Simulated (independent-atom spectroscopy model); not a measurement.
Microprobe k-ratios of SrLiSb

Material: SrLiSb, density 4.387 g/cm³ (from a cell in the Crystallography Open Database). k-ratios are calculated against notional pure-element standards by Monte Carlo with 8000 tracks; absorption is included, secondary fluorescence is not, and H to Be give no line.

Beam 15 keV at normal incidence, take-off angle 40°.

```
 line  mass share (%)  k-ratio  k / mass fraction  escaping fraction  mean depth (nm)
Sr Lα            40.5    0.344               0.85               0.67              400
Sb Lα            56.3    0.514               0.91               0.86              360
```

Run: 0.77 s of CPU time on 1 thread of Intel(R) Xeon(R) Processor @ 2.60GHz (shared host), peak memory 0.87 GiB. The time includes the standards where they had not yet been cached.
